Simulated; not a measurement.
All numbers below come from DFT PBEsol, scalar-relativistic, plane waves, PAW.

Plane waves to 420 eV, a k mesh through Γ of 9×9×9 on the computed 3-atom cell and Gaussian smearing (0.02 eV); no spin polarisation.

Structure with the computed forces (eV/Å) in the last three columns:

```xyz
3
Lattice="2.0009 1.1552 5.7449 -2.0009 1.1552 5.7449 0.0000 -2.3105 5.7449" Properties=species:S:1:pos:R:3:forces:R:3 pbc="T T T" pressure_GPa=-0.48
Cd    0.0000    0.0000    0.0000    0.0000    0.0000    0.0000
Br    0.0000    0.0000    4.1391    0.0000    0.0000    0.7600
Br    0.0000    0.0000   13.0956    0.0000    0.0000   -0.7600
```

Stress tensor (GPa, compression positive):

```
-0.94  0.00  0.00
 0.00 -0.94  0.00
 0.00  0.00  0.45
```

The PBEsol single point behind this (3 atoms in its input) took 5.1 s on one thread (processor not recorded). The program was a development build.
